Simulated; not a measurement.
Input, command and steps of a relaxation.

```yaml
crystal:
  lattice:
    - [5.2065832066, 0.0, 0.0]
    - [0.0, 5.2065832066, 0.0]
    - [0.0, 0.0, 5.2065832066]
  atoms:
    - { symbol: Sr, position: [0.0, 0.5, 0.5] }
    - { symbol: Sr, position: [0.5, 0.5, 0.0] }
    - { symbol: Sr, position: [0.5, 0.0, 0.5] }
    - { symbol: Sb, position: [0.0, 0.0, 0.0] }
    - { symbol: "N", position: [0.5, 0.5, 0.5] }
basis:
  ecutwfc: 420
kpoints:
  mp_grid: { grid: [8, 8, 8] }
hamiltonian:
  xc: pbesol
scf:
  occupations: { method: gaussian, width: 0.01 }
output:
  forces: true
  stress: true
  eigenvalues: true
relax:
  adjacent_minimum: "off"
  f_tol: 0.005
  max_steps: 50
  cell: { stress_tol: 0.05 }
```

```bash
dft run input.yaml --threads 1 --pin off --max-ram 2560MiB --backend cpu --events-out ev --progress --plain --runs-dir out
```

The calculation used an electronic-structure code, DFT PBEsol, scalar-relativistic, plane waves, PAW.

Of 5 frames 5 are shown, positions in Å and forces in eV/Å; the SCF threshold varies from step to step. Steps run on the plane waves of an earlier cell, with a Pulay correction in the pressure. The basis is chosen afresh for the last frame, the zero of the energies, and at times for earlier ones too; energy and pressure step there, also at an unchanged geometry.

```xyz
5
Lattice="5.2066 0.0000 0.0000 0.0000 5.2066 0.0000 0.0000 0.0000 5.2066" Properties=species:S:1:pos:R:3:forces:R:3 pbc="T T T" step=1 free_energy_over_end_meV_per_atom=7.79 pressure_GPa=-2.00
Sr    0.0000    2.6033    2.6033    0.0000    0.0000    0.0000
Sr    2.6033    2.6033    0.0000    0.0000    0.0000    0.0000
Sr    2.6033    0.0000    2.6033    0.0000    0.0000    0.0000
Sb    0.0000    0.0000    0.0000    0.0000    0.0000    0.0000
N     2.6033    2.6033    2.6033    0.0000    0.0000    0.0000
5
Lattice="5.0852 0.0000 0.0000 0.0000 5.0852 0.0000 0.0000 0.0000 5.0852" Properties=species:S:1:pos:R:3:forces:R:3 pbc="T T T" step=2 free_energy_over_end_meV_per_atom=2.47 pressure_GPa=1.49
Sr    0.0000    2.5426    2.5426    0.0000    0.0000    0.0000
Sr    2.5426    2.5426    0.0000    0.0000    0.0000    0.0000
Sr    2.5426    0.0000    2.5426    0.0000    0.0000    0.0000
Sb    0.0000    0.0000    0.0000    0.0000    0.0000    0.0000
N     2.5426    2.5426    2.5426    0.0000    0.0000    0.0000
5
Lattice="5.1357 0.0000 0.0000 0.0000 5.1357 0.0000 0.0000 0.0000 5.1357" Properties=species:S:1:pos:R:3:forces:R:3 pbc="T T T" step=3 free_energy_over_end_meV_per_atom=-0.47 pressure_GPa=-0.10
Sr    0.0000    2.5678    2.5678    0.0000    0.0000    0.0000
Sr    2.5678    2.5678    0.0000    0.0000    0.0000    0.0000
Sr    2.5678    0.0000    2.5678    0.0000    0.0000    0.0000
Sb    0.0000    0.0000    0.0000    0.0000    0.0000    0.0000
N     2.5678    2.5678    2.5678    0.0000    0.0000    0.0000
5
Lattice="5.1325 0.0000 0.0000 0.0000 5.1325 0.0000 0.0000 0.0000 5.1325" Properties=species:S:1:pos:R:3:forces:R:3 pbc="T T T" step=4 free_energy_over_end_meV_per_atom=-0.51 pressure_GPa=0.00
Sr    0.0000    2.5663    2.5663    0.0000    0.0000    0.0000
Sr    2.5663    2.5663    0.0000    0.0000    0.0000    0.0000
Sr    2.5663    0.0000    2.5663    0.0000    0.0000    0.0000
Sb    0.0000    0.0000    0.0000    0.0000    0.0000    0.0000
N     2.5663    2.5663    2.5663    0.0000    0.0000    0.0000
5
Lattice="5.1325 0.0000 0.0000 0.0000 5.1325 0.0000 0.0000 0.0000 5.1325" Properties=species:S:1:pos:R:3:forces:R:3 pbc="T T T" step=5 free_energy_over_end_meV_per_atom=0.00 pressure_GPa=-0.03
Sr    0.0000    2.5663    2.5663    0.0000    0.0000    0.0000
Sr    2.5663    2.5663    0.0000    0.0000    0.0000    0.0000
Sr    2.5663    0.0000    2.5663    0.0000    0.0000    0.0000
Sb    0.0000    0.0000    0.0000    0.0000    0.0000    0.0000
N     2.5663    2.5663    2.5663    0.0000    0.0000    0.0000
```

It took 37 s on 1 thread of Arm Neoverse V2, on a shared host, peak memory 0.43 GiB.